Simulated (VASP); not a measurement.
# CsH (Fm-3m) in VASP: settings compared

The runs below take CsH through single point, with PBEsol, PBE.

Program: VASP 6.6.1. These are calculated values, not measurements. Logs are shortened: lines on timing, memory, paths and dates and some standing lists are left out, and cuts for length are marked.

**1. The crystal as given**

Symmetry: Fm-3m, No. 225, cubic system. Conventional cell: a = 6.376 Å, b = 6.376 Å, c = 6.376 Å, α = 90.00°, β = 90.00°, γ = 90.00°. Around Cs (site symmetry m-3m) lie 6 H at 3.19 Å. H (site symmetry m-3m) has 6 Cs at 3.19 Å as nearest neighbours.

**2. Single point, PBEsol**

INCAR reads:

```
PREC     = Accurate       # precision mode
ENCUT    = 520            # plane-wave cutoff, eV
EDIFF    = 1E-6           # SCF threshold, eV
ISMEAR   = -1             # smearing method
SIGMA    = 0.05           # smearing width, eV
LREAL    = F              # projectors in reciprocal space
LASPH    = T              # aspherical terms in the spheres
NELM     = 100            # most SCF steps
ALGO     = Fast           # electronic algorithm
ISIF     = 2              # what is computed and relaxed
LWAVE    = F              # write WAVECAR
LCHARG   = F              # write CHGCAR
GGA      = PS             # functional
NBANDS   = 12             # bands
```

KPOINTS reads:

```
Automatic mesh
0
Gamma
  7 7 7
```

POSCAR reads:

```
CsH
1.0
    0.0000000000      3.1880000000      3.1880000000
    3.1880000000      0.0000000000      3.1880000000
    3.1880000000      3.1880000000      0.0000000000
Cs H
1 1
Direct
    0.0000000000      0.0000000000      0.0000000000
    0.5000000000      0.5000000000      0.5000000000
```

Potentials or basis: VASP PAW PBE potentials, release 64 (Cs_sv, H).

Command:

```
$ cat potpaw_PBE.64/Cs_sv/POTCAR potpaw_PBE.64/H/POTCAR > POTCAR
$ mpirun -np 1 vasp_std > vasp.out
```

OUTCAR:

```text
PREC = Accurate
   ENCUT = 520
   EDIFF = 1E-6
   ISMEAR = -1
   LREAL = F
   LASPH = T
   NELM = 100
   ISIF = 2
   GGA = PS

 ion  position               nearest neighbor table
   1  0.000  0.000  0.000-
   2  0.500  0.500  0.500-

  LATTYP: Found a face centered cubic cell.
 ALAT       =     6.3760000000

  Lattice vectors:

 A1 = (   0.0000000000,   3.1880000000,   3.1880000000)
 A2 = (   3.1880000000,   0.0000000000,   3.1880000000)
 A3 = (   3.1880000000,   3.1880000000,   0.0000000000)

Analysis of symmetry for initial positions (statically):
=====================================================================
 Subroutine PRICEL returns:
 Original cell was already a primitive cell.

 Routine SETGRP: Setting up the symmetry group for a
 face centered cubic supercell.

 Subroutine GETGRP returns: Found 48 space group operations
 (whereof 48 operations were pure point group operations)
 out of a pool of 48 trial point group operations.

The static configuration has the point symmetry O_h .

Analysis of symmetry for dynamics (positions and initial velocities):
=====================================================================
 Subroutine PRICEL returns:
 Original cell was already a primitive cell.

 Routine SETGRP: Setting up the symmetry group for a
 face centered cubic supercell.

 Subroutine GETGRP returns: Found 48 space group operations
 (whereof 48 operations were pure point group operations)
 out of a pool of 48 trial point group operations.

The dynamic configuration has the point symmetry O_h .

 Subroutine INISYM returns: Found 48 space group operations
 (whereof 48 operations are pure point group operations),
 and found     1 'primitive' translations

----------------------------------------------------------------------------------------

                                     Primitive cell

  volume of cell :      64.8015

  direct lattice vectors                    reciprocal lattice vectors
     0.000000000  3.188000000  3.188000000    -0.156838143  0.156838143  0.156838143
     3.188000000  0.000000000  3.188000000     0.156838143 -0.156838143  0.156838143
     3.188000000  3.188000000  0.000000000     0.156838143  0.156838143 -0.156838143

  length of vectors
     4.508512837  4.508512837  4.508512837     0.271651632  0.271651632  0.271651632

  position of ions in fractional coordinates (direct lattice)
     0.000000000  0.000000000  0.000000000
     0.500000000  0.500000000  0.500000000

  ion indices of the primitive-cell ions
   primitive index   ion index
                 1           1
                 2           2

----------------------------------------------------------------------------------------

 KPOINTS: Automatic mesh

Automatic generation of k-mesh.
 Grid dimensions read from file:
 generate k-points for:    7    7    7

 Generating k-lattice:

  Cartesian coordinates                     Fractional coordinates (reciprocal lattice)
    -0.022405449  0.022405449  0.022405449     0.142857143  0.000000000  0.000000000
     0.022405449 -0.022405449  0.022405449     0.000000000  0.142857143  0.000000000
     0.022405449  0.022405449 -0.022405449     0.000000000  0.000000000  0.142857143

  Length of vectors
     0.038807376  0.038807376  0.038807376

  Shift w.r.t. Gamma in fractional coordinates (k-lattice)
     0.000000000  0.000000000  0.000000000

 Subroutine IBZKPT returns following result:
 ===========================================

 Found     20 irreducible k-points:

 Following reciprocal coordinates:
            Coordinates               Weight
  0.000000  0.000000  0.000000      1.000000
  0.142857  0.000000  0.000000      8.000000
  0.285714  0.000000  0.000000      8.000000
  0.428571  0.000000  0.000000      8.000000
  0.142857  0.142857  0.000000      6.000000
  0.285714  0.142857  0.000000     24.000000
[... 12 lines left out ...]
 -0.428571  0.428571  0.142857     24.000000
 -0.285714  0.428571  0.142857     24.000000
   k-points           NKPTS =     20   k-points in BZ     NKDIM =     20   number of bands    NBANDS=     12
   number of dos      NEDOS =    301   number of ions     NIONS =      2
   total plane-waves  NPLWV =  46656
   dimension x,y,z NGX =    36 NGY =   36 NGZ =   36
   dimension x,y,z NGXF=    72 NGYF=   72 NGZF=   72
   ions per type =               1   1
   NGX,Y,Z   is equivalent  to a cutoff of  13.27, 13.27, 13.27 a.u.
   NGXF,Y,Z  is equivalent  to a cutoff of  26.55, 26.55, 26.55 a.u.
 SYSTEM =  unknown system
   PREC   = accura    normal or accurate (medium, high low for compatibility)
   ISTART =      0    job   : 0-new  1-cont  2-samecut
   ICHARG =      2    charge: 1-file 2-atom 10-const
   ISPIN  =      1    spin polarized calculation?
   LNONCOLLINEAR =      F non collinear calculations
   LSORBIT =      F    spin-orbit coupling
   LASPH  =      T    aspherical Exc in radial PAW
   ENCUT  =  520.0 eV  38.22 Ry    6.18 a.u.   8.38  8.38  8.38*2*pi/ulx,y,z
   NELM   =    100;   NELMIN=  2; NELMDL= -5     # of ELM steps
   EDIFF  = 0.1E-05   stopping-criterion for ELM
   LREAL  =      F    real-space projection
   EDIFFG = 0.1E-04   stopping-criterion for IOM
   NSW    =      0    number of steps for IOM
   IBRION =     -1    ionic relax: 0-MD 1-quasi-New 2-CG
   NFREE  =      0    steps in history (QN), initial steepest desc. (CG)
   ISIF   =      2    stress and relaxation
   ISYM   =      2    0-nonsym 1-usesym 2-fastsym
   POTIM  = 0.5000    time-step for ionic-motion
   TEBEG  =    0.0;   TEEND  =   0.0 temperature during run
   PSTRESS=    0.0 pullay stress
   NELECT =      10.0000    total number of electrons
   NUPDOWN=      -1.0000    fix difference up-down
   EMIN   =  10.00;   EMAX   =-10.00  energy-range for DOS
   EFERMI =   0.00;   METHOD = LEGACY
   ISMEAR =    -1;   SIGMA  =   0.05  broadening in eV -4-tet -1-fermi 0-gaus
   EFERMI_NEDOS =   21; number of points for ismear=-14 and -15
   IALGO  =     68    algorithm
   IMIX   =      4    mixing-type and parameters
     AMIX     =   0.40;   BMIX     =  1.00
     AMIX_MAG =   1.60;   BMIX_MAG =  1.00
  volume/ion in A,a.u.               =      32.40       218.65
  Fermi-wavevector in a.u.,A,eV,Ry     =   0.878105  1.659378 10.491026  0.771069
  Thomas-Fermi vector in A             =   1.998146
   LORBIT       =      0    0 simple, 1 ext, 2 COOP (PROOUT), +10 PAW based schemes
   GGA     = PS    functional components
   LHFCALC =     F    Hartree Fock is set to
   AEXX    =    0.0000 exact exchange contribution
   IVDW    =     0    specifies the selected vdW correction
   LEPSILON=     F    determine dielectric tensor
   LRPA    =     F    only Hartree local field effects (RPA)
 non-spin polarized calculation
 RMM-DIIS sequential band-by-band and
  energy-cutoff  :      520.00
  volume of cell :       64.80
 maximum number of plane-waves:      1807
 NGX is ok and might be reduce to    36
   NGX = 17   NGY = 17   NGZ = 17

 number of electron      10.0000000 magnetization

 number of electron       9.9999999 magnetization

 Free energy of the ion-electron system (eV)
  ---------------------------------------------------
  ext. energy  EPLUGINS =         0.00000000
  ---------------------------------------------------
  free energy    TOTEN  =        -4.58386114 eV

  energy without entropy =       -4.58386114  energy(sigma->0) =       -4.58386114

 E-fermi :   1.0679     XC(G=0):  -7.3985

 val. band max:       -0.0548097193   @ k =   0.4286   0.0000   0.0000
 cond. band min:       2.3399421994   @ k =   0.4286   0.0000   0.0000
 fundamental gap:      2.3947519187
 Fermi energy:         1.0678881378

 k-point     1 :       0.0000    0.0000    0.0000
  band No.  band energies     occupation
      1     -21.3968      2.00000
      2      -7.8366      2.00000
      3      -7.8366      2.00000
      4      -7.8366      2.00000
      5      -1.7282      2.00000
      6       5.1857      0.00000
      7       5.1857      0.00000
      8       5.1857      0.00000
      9       5.8616      0.00000
     10       6.9591      0.00000
     11       6.9591      0.00000
     12       8.8371      0.00000

 k-point     2 :       0.1429    0.0000    0.0000
  band No.  band energies     occupation
      1     -21.3822      2.00000
      2      -8.0187      2.00000
      3      -7.8547      2.00000
      4      -7.8547      2.00000
      5      -1.4154      2.00000
      6       4.5305      0.00000
      7       5.3182      0.00000
      8       5.3182      0.00000
      9       5.6888      0.00000
     10       6.5867      0.00000
     11       6.5867      0.00000
     12       9.6734      0.00000

 k-point     3 :       0.2857    0.0000    0.0000
  band No.  band energies     occupation
      1     -21.3493      2.00000
      2      -8.3857      2.00000
      3      -7.8947      2.00000
      4      -7.8947      2.00000
      5      -0.7077      2.00000
      6       3.2703      0.00000
      7       5.1143      0.00000
      8       5.1143      0.00000
      9       6.0393      0.00000
     10       6.9322      0.00000
     11       6.9322      0.00000
     12      11.4782      0.00000

 k-point     4 :       0.4286    0.0000    0.0000
  band No.  band energies     occupation
      1     -21.3225      2.00000
      2      -8.6484      2.00000
      3      -7.9261      2.00000
      4      -7.9261      2.00000
      5      -0.0548      2.00000
      6       2.3399      0.00000
      7       4.7734      0.00000
      8       4.7734      0.00000
      9       6.9797      0.00000
     10       8.0535      0.00000
     11       8.0535      0.00000
     12      10.1450      0.00000

 k-point     5 :       0.1429    0.1429    0.0000
  band No.  band energies     occupation
      1     -21.3774      2.00000
      2      -8.0151      2.00000
      3      -7.8902      2.00000
      4      -7.8902      2.00000
      5      -1.3495      2.00000
      6       4.5533      0.00000
      7       4.9462      0.00000
      8       5.4631      0.00000
      9       5.4631      0.00000
     10       6.6496      0.00000
     11       7.1655      0.00000
     12      10.2052      0.00000
[... 168 lines left out ...]
      1     -21.3260      2.00000
      2      -8.4151      2.00000
      3      -8.0845      2.00000
      4      -7.9616      2.00000
      5      -0.6301      2.00000
      6       3.6863      0.00000
      7       3.8576      0.00000
      8       5.6844      0.00000
      9       6.4669      0.00000
     10       7.4806      0.00000
     11       8.4526      0.00000
     12      10.5554      0.00000

 k-point    18 :      -0.4286    0.2857    0.1429
  band No.  band energies     occupation
      1     -21.3061      2.00000
      2      -8.5091      2.00000
      3      -8.1795      2.00000
      4      -8.0134      2.00000
      5      -0.4471      2.00000
      6       3.2436      0.00000
      7       4.2649      0.00000
      8       5.5018      0.00000
      9       7.1801      0.00000
     10       7.9348      0.00000
     11       8.6774      0.00000
     12       9.8109      0.00000

 k-point    19 :      -0.4286    0.4286    0.1429
  band No.  band energies     occupation
      1     -21.2976      2.00000
      2      -8.4806      2.00000
      3      -8.1871      2.00000
      4      -8.1100      2.00000
      5      -0.8165      2.00000
      6       3.5136      0.00000
      7       4.5743      0.00000
      8       6.0002      0.00000
      9       7.8314      0.00000
     10       8.1618      0.00000
     11       8.8664      0.00000
     12       9.7743      0.00000

 k-point    20 :      -0.2857    0.4286    0.1429
  band No.  band energies     occupation
      1     -21.2953      2.00000
      2      -8.3762      2.00000
      3      -8.3508      2.00000
      4      -8.0962      2.00000
      5      -0.6475      2.00000
      6       3.6966      0.00000
      7       4.3822      0.00000
      8       5.4733      0.00000
      9       7.7283      0.00000
     10       8.1739      0.00000
     11       8.6787      0.00000
     12       9.8388      0.00000

------------------------ aborting loop because EDIFF is reached ----------------------------------------

  FORCE on cell =-STRESS in cart. coord.  units (eV):
  Direction    XX          YY          ZZ          XY          YZ          ZX
  --------------------------------------------------------------------------------------
  -------------------------------------------------------------------------------------
  Total       -0.2061900     -0.2061900     -0.2061900      0.0000000     -0.0000000      0.0000000
  in kB       -5.0979220     -5.0979220     -5.0979220      0.0000000     -0.0000000      0.0000000
  external PRESSURE =      -5.0979220 kB  Pullay stress =       0.0000000 kB

 VOLUME and BASIS-vectors are now :
 -----------------------------------------------------------------------------
  energy-cutoff  :      520.00
  volume of cell :       64.80
      direct lattice vectors                 reciprocal lattice vectors
     0.000000000  3.188000000  3.188000000    -0.156838143  0.156838143  0.156838143
     3.188000000  0.000000000  3.188000000     0.156838143 -0.156838143  0.156838143
     3.188000000  3.188000000  0.000000000     0.156838143  0.156838143 -0.156838143

 POSITION                                       TOTAL-FORCE (eV/Angst)
 -----------------------------------------------------------------------------------
      0.00000      0.00000      0.00000         0.000000     -0.000000      0.000000
      3.18800      3.18800      3.18800        -0.000000      0.000000     -0.000000
 -----------------------------------------------------------------------------------
    total drift:                               -0.000000      0.000000      0.000000

  FREE ENERGIE OF THE ION-ELECTRON SYSTEM (eV)
  ---------------------------------------------------
  free  energy   TOTEN  =        -4.5838611394 eV

  energy  without entropy=       -4.5838611394  energy(sigma->0) =       -4.58386114
```

Wall time 14 s (1 thread of Intel Xeon 6975P-C (Granite Rapids), shared host); peak memory 0.19 GiB.

Results:

```yaml
Free_energy: -4.5839 eV
Pressure: -0.5 GPa
Band_gap_on_the_k_mesh: 2.39 eV, direct
```

Levels at points of the mesh, in eV from the valence-band top:
| k point | band 3 | band 4 | band 5 | band 6 | band 7 | band 8 |
| --- | --- | --- | --- | --- | --- | --- |
| (0.00, 0.00, 0.00) | -7.78 | -7.78 | -1.67 | 5.24 | 5.24 | 5.24 |

Caveat: the PAW data sets were made with another functional, which shifts forces and pressure a little; spin-orbit coupling is left out, which moves the levels of the heavy elements; an odd mesh through Γ misses points on the zone boundary, where band edges often lie.

**3. Single point, PBEsol**

INCAR reads:

```
SYSTEM = CsH
PREC = Accurate
ENCUT = 520
EDIFF = 1E-6
ISMEAR = -1
SIGMA = 0.05
LREAL = .FALSE.
LASPH = .TRUE.
NELM = 100
ALGO = Normal
ISIF = 2
LWAVE = .FALSE.
LCHARG = .TRUE.
GGA = PS
LELF = .TRUE.
LVHAR = .TRUE.
NBANDS = 12
```

KPOINTS reads:

```
regular mesh
0
G
  7 7 7
  0 0 0
```

POSCAR is that of step 2.

Potentials or basis: VASP PAW PBE potentials, release 64 (Cs_sv, H).

Command:

```
$ cat potpaw_PBE.64/Cs_sv/POTCAR potpaw_PBE.64/H/POTCAR > POTCAR
$ mpirun -np 1 vasp_std > vasp.out
```

Run time: 12 s. Hardware: 1 thread of Intel Xeon 6975P-C (Granite Rapids), shared host; peak memory 0.2 GiB.

Results (log left out):

```
Free energy            : -4.5839 eV
Pressure               : -0.5 GPa
Band gap on the k mesh : 2.39 eV, direct
```

Levels at points of the mesh, in eV from the valence-band top:
```
           k point  band 2  band 3  band 4  band 5  band 6  band 7  band 8  band 9
(0.00, 0.00, 0.00)   -7.78   -7.78   -7.78   -1.67    5.24    5.24    5.24    5.92
```

Caveat: the PAW data sets were made with another functional, which shifts forces and pressure a little; spin-orbit coupling is left out, which moves the levels of the heavy elements; an odd mesh through Γ misses points on the zone boundary, where band edges often lie. A hybrid or GW would open this gap; PBEsol tends to underestimate it.

**4. Single point, PBE**

INCAR reads:

```
SYSTEM = CsH
ALGO = Normal ; EDIFF = 1E-6
ENCUT = 520 ; GGA = PE
ISIF = 2 ; ISMEAR = -1
LASPH = .True. ; LCHARG = .False.
LREAL = .False. ; LWAVE = .False.
NBANDS = 12 ; NELM = 100
PREC = Accurate ; SIGMA = 0.1
```

KPOINTS reads:

```
k-points
0
Gamma
  6 6 6
  0 0 0
```

POSCAR is that of step 3.

Command:

```
$ cat potpaw_PBE.64/Cs_sv/POTCAR potpaw_PBE.64/H/POTCAR > POTCAR
$ mpirun -np 1 vasp_std > vasp.out
```

Run time: 13 s. Hardware: 1 thread of Intel Xeon 6975P-C (Granite Rapids), shared host; peak memory 0.2 GiB.

Results (log left out):

```
Free energy            : -4.5496 eV
Pressure               : 0.3 GPa
Band gap on the k mesh : 2.31 eV, direct
```

Levels at points of the mesh, in eV from the valence-band top:
| k point | band 3 | band 4 | band 5 | band 6 | band 7 | band 8 |
| --- | --- | --- | --- | --- | --- | --- |
| (0.00, 0.00, 0.00) | -7.90 | -7.90 | -1.70 | 5.23 | 5.23 | 5.23 |
| (0.50, 0.00, 0.00) | -7.99 | -7.99 | 0.00 | 2.31 | 4.78 | 4.78 |
| (0.50, 0.50, 0.00) | -8.16 | -8.16 | -1.15 | 3.20 | 5.71 | 7.98 |

Caveat: spin-orbit coupling is left out, which moves the levels of the heavy elements.
